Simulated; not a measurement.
**InRh: levels along high-symmetry lines**

```yaml
crystal:
  lattice:
    - [3.19600, 0.00000, 0.00000]
    - [0.00000, 3.19600, 0.00000]
    - [0.00000, 0.00000, 3.19600]
  atoms:
    - { symbol: In, position: [0.50000, 0.50000, 0.50000] }
    - { symbol: Rh, position: [0.00000, 0.00000, 0.00000] }
```

Atoms are numbered in the order listed.

The cell comes from COD entry 1539275, which wasn't checked; take it as a given geometry.

Method: DFT, PBE, all-electron LAPW, Dirac equation with spin-orbit coupling.

The runs use a Γ-centred 10×10×10 k mesh, Fermi–Dirac smearing of 0.03 eV, basis error target 1 meV/atom, no spin polarisation.

Points in fractions of the reciprocal vectors of this cell: Γ (0, 0, 0), X (0, 0.5, 0), M (0.5, 0.5, 0), R (0.5, 0.5, 0.5). The path joins them by straight lines in the order Γ–X–M–Γ–R–X–R–M; legs that retrace an earlier one aren't tabulated. Energies are in eV from the Fermi level.

List the levels at M between -8 and 5.5 eV.

-6.26 (×2), -3.07 (×2), -2.44 (×2), -2.35 (×2), -1.90 (×2), -1.79 (×2), -0.57 (×2), 2.90 (×2), 3.60 (×2).

List the levels at R between -8 and 5.5 eV.

-4.89 (×2), -4.82 (×4), -0.51 (×4), 0.27 (×2), 3.99 (×2), 4.37 (×4), 5.48 (×2).

List the levels at Γ between -8 and 5.5 eV.

-3.45 (×4), -1.36 (×4), -1.11 (×2), 4.02 (×2), 4.81 (×4).

What is the band gap?

none: bands cross the Fermi level, a metal.

Run time: the run behind this (2 atoms in its input) took 4.1 min on one thread (processor not recorded). The program was a development build.
